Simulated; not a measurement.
Debugging a comparison of functionals at one structure of HgTe, space group Cmcm (unnamed code through its Python package).

The script, `xc.py`:
```python
import dft as az
from tabulate import tabulate


def main() -> None:
    xtal = (
        az.Lattice.of([2.992518, -3.466929, 0.0], [2.992518, 3.466929, 0.0], [0.0, 0.0, 5.798157])
        .atom("Hg", [0.34305, 0.65695, 0.75])
        .atom("Hg", [0.65695, 0.34305, 0.25])
        .atom("Te", [0.784809, 0.215191, 0.75])
        .atom("Te", [0.215191, 0.784809, 0.25])
    )

    calculation = xtal.calculation().scf(tolerance=1e-09).occupations("fixed").kpoints(4).stress()

    rows = []
    for value in ["blyp", "lda", "pbesol"]:
        report = calculation.functional(value).run(threads=1, backend="cpu").report
        rows.append((value, report["free_energy_ev"] / len(report["lattice"]["sites"]), report["n_iterations"], sum(report["stress_gpa"][i][i] for i in range(3)) / 3, report["n_kpoints"]))

    print(tabulate(rows, headers=["functional", "F/atom (eV)", "iterations", "P (GPa)", "k-points"], floatfmt=".4f", tablefmt="simple"))


if __name__ == "__main__":
    main()
```

`python xc.py` gives:
```text
DeckWarning: basis.ecutwfc = 420 eV, auto-derived from the records' recommended cutoffs: set by Hg (normal level)
DeckWarning: output.stress: scf.convergence.dr2_threshold = 1e-9 eV is looser than the 4e-10 eV advised for a printed stress (1e-10 eV for each atom of the cell: 4). What an SCF threshold leaves in a stress goes as its square root, and in the free energy as the threshold itself, and one threshold admits the most on a [...]
RunWarning: iter 1: σ=0 fill of 36 bands saw a band overlap (occupied 10.8831 eV > unoccupied 8.8718 eV) — on an unconverged iterate often a transient of an unconverged empty band; one that stands at the close is told there (band_overlap_at_count); if the run fails to converge, the spectrum is likely genuinely [...]
RunWarning: the bands overlap at the fill by count (36 filled at each k-point of a channel): the highest filled level, 10.990654 eV at k-index 11, stands 2.0240 eV over the lowest empty one, 8.966671 eV at k-index 18, so that a fill of the lowest levels lies lower and no gap is reported. A metal, or a carrier in a [...]
functional      F/atom (eV)    iterations    P (GPa)    k-points
------------  -------------  ------------  ---------  ----------
blyp            -10418.9124             8     4.5810          21
lda             -10174.7255             8    -4.1781          21
pbesol          -10284.7024             8    -2.6099          21
```
(Warnings from the package without file and line, shortened, repeats left out.)

The script ran to its end, but the result can't be trusted. Why?

The fault: fixed occupations, though the bands overlap at this level of theory. Mended:

The script, `xc.py`:
```python
import dft as az
from tabulate import tabulate


def main() -> None:
    xtal = (
        az.Lattice.of([2.992518, -3.466929, 0.0], [2.992518, 3.466929, 0.0], [0.0, 0.0, 5.798157])
        .atom("Hg", [0.34305, 0.65695, 0.75])
        .atom("Hg", [0.65695, 0.34305, 0.25])
        .atom("Te", [0.784809, 0.215191, 0.75])
        .atom("Te", [0.215191, 0.784809, 0.25])
    )

    calculation = xtal.calculation().scf(tolerance=1e-09).occupations("fermi_dirac", width=0.05).kpoints(4).stress()

    rows = []
    for value in ["blyp", "lda", "pbesol"]:
        report = calculation.functional(value).run(threads=1, backend="cpu").report
        rows.append((value, report["free_energy_ev"] / len(report["lattice"]["sites"]), report["n_iterations"], sum(report["stress_gpa"][i][i] for i in range(3)) / 3, report["n_kpoints"]))

    print(tabulate(rows, headers=["functional", "F/atom (eV)", "iterations", "P (GPa)", "k-points"], floatfmt=".4f", tablefmt="simple"))


if __name__ == "__main__":
    main()
```

After the fix:

```console
$ python xc.py
DeckWarning: basis.ecutwfc = 420 eV, auto-derived from the records' recommended cutoffs: set by Hg (normal level)
DeckWarning: output.stress: scf.convergence.dr2_threshold = 1e-9 eV is looser than the 4e-10 eV advised for a printed stress (1e-10 eV for each atom of the cell: 4). What an SCF threshold leaves in a stress goes as its square root, and in the free energy as the threshold itself, and one threshold admits the most on a small cell: of the crystals measured, under no hybrid functional and no lock of the moments, on runs that ended without the residual-converged pass, on stresses that held no [...]
functional      F/atom (eV)    iterations    P (GPa)    k-points
------------  -------------  ------------  ---------  ----------
blyp            -10418.9752             8     3.9770          21
lda             -10174.7899             7    -4.8013          21
pbesol          -10284.7662             8    -3.2175          21
```
(Warnings from the package without file and line, shortened.)

Notes:
- BLYP can be off by several per cent in the lattices of metals, and by several GPa in the pressure at a fixed cell.
- For a metal this k-point mesh is coarse: on a finer one energies can move by several to tens of meV an atom and pressures by half a GPa or more, differences at one mesh by less.
- Pressure is positive in compression.
- Spin-orbit coupling, which matters for elements this heavy, is left out.
- The structure comes from a database of computed cells and needn't be a stable or known phase.
- Total energies of different functionals can't be compared; pressures, moments and gaps at this one structure can.
- Timing: 18 s on 1 thread of Arm Neoverse V2, on a shared host, peak memory 0.46 GiB.
